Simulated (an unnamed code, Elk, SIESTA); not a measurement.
## Fitting the LDA energy curve of Al

The structure is cubic, space group Im-3m (No. 229). The conventional cell has a = 3.182 Å, b = 3.182 Å, c = 3.182 Å, α = 90.00°, β = 90.00°, γ = 90.00°. Al (site symmetry m-3m) is surrounded by 8 Al at 2.76 Å.

This isn't the form of Al at room conditions, which is fcc.

The cell was scaled at fixed shape and fractions and run with SIESTA, files PseudoDojo sr-lda-0.4.1-standard, DZP (energy shift 0.003 Ry); LDA, k mesh 12 × 12 × 12 on the cell of 1 atom, fermi-dirac occupations of 0.05 eV, no spin polarisation, no spin-orbit coupling. Energies are those that the program minimises, any entropy of the smearing included. For a metal such a mesh isn't converged to the digits shown.

```csv
V (Å³/atom),energy over the lowest row (meV/atom)
15.1488,20.755
15.4711,9.971
15.7934,?
16.1157,0.000
16.4380,0.104
16.7603,3.172
17.0827,8.889
```

Question: Fit the third-order Birch-Murnaghan form, give V0, B0 and B′, and predict the energy left open.

Answer: With y = (V0/V)^(2/3), E = E0 + (9 V0 B0/16) [(y - 1)³ B′ + (y - 1)² (6 - 4y)]. Least squares through the rows shown give V0 = 16.2652 Å³/atom, E0 = -0.334 meV, B0 = 78.20 GPa (1 eV/Å³ = 160.218 GPa) and B′ = 4.08, with a largest miss of 0.010 meV. At V = 15.7934 the form with these constants gives 3.176 meV; the run gave 3.165 meV an atom. Other set-ups at this level, from all their volumes (Å³/atom, GPa): Elk, all-electron APW+lo, large basis: V0 16.227, B0 74.04; the unnamed code, all-electron LAPW, scalar-relativistic: V0 16.224, B0 74.04.

Wall-clock times: LDA equation of state in the unnamed code, 13 s on one thread of Arm Neoverse V2. The hosts were shared, so the times are rough. The unnamed code was a development build.
